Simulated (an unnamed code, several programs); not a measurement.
KCaCl₃ (Cm) from a database structure, relaxed with r2SCAN in the unnamed code (plane waves, PAW): space group Cm (No. 8), monoclinic; conventional cell a = 7.594 Å, b = 7.586 Å, c = 5.399 Å, β = 90.6°, 31.10 Å³ an atom. K is surrounded by 7 Cl at 3.31–3.84 Å; Ca is surrounded by 6 Cl at 2.67–2.73 Å; Cl is surrounded by 2 Ca at 2.68–2.69 Å and 2 K at 3.31–3.40 Å; Cl is surrounded by 2 Ca at 2.67–2.73 Å and 3 K at 3.64–3.84 Å. The cell was then scaled with its shape and fractional coordinates held, which makes it stiffer than a relaxed compression. No spin polarisation and no zero-point or thermal motion.

```
V (Å³/atom)  E (meV/atom)
     29.233         10.50
     30.166          2.48
     31.099          0.00
     32.965          8.41
```

(1) Pass a cubic E = c₀ + c₁u + c₂u² + c₃u³, with u = V − 30.866 Å³, through these points.

(2) Where is the minimum, and what bulk modulus follows?

(3) Predict the energy and the pressure at the withheld volume, 32.032 Å³.

## Answers

(1) c₀ = 0.14, c₁ = -1.272, c₂ = 2.832, c₃ = -0.1667 (meV and Å³).

(2) dE/du = 0 at u = +0.229, so V₀ = 31.10 Å³. B = V₀ d²E/dV² = 31.10 × (2c₂ + 6c₃u) = 31.10 × 5.435 = 169 meV/Å³, and 1 meV/Å³ is 0.16022 GPa: 27 GPa. A third-order Birch-Murnaghan fit to all five points gives 31.10 Å³ and 27 GPa.

(3) With u = +1.166: E ≈ 2.24 meV and P = −dE/dV ≈ -0.75 GPa. The run gives 2.22 meV and, from its stress, -0.74 GPa.

Time and hardware: 5 of the runs behind this (r2SCAN single point; inputs of 5 atoms) needed 12 to 13 s of wall time each (median 13 s), on 2 threads of Arm Neoverse V1. Launch command: `dft run input.yaml --threads 2 --pin off --max-ram 3686MiB --backend cpu --events-out ev --progress --plain --runs-dir out`. The hosts were shared with other jobs. The unnamed code was a development build.
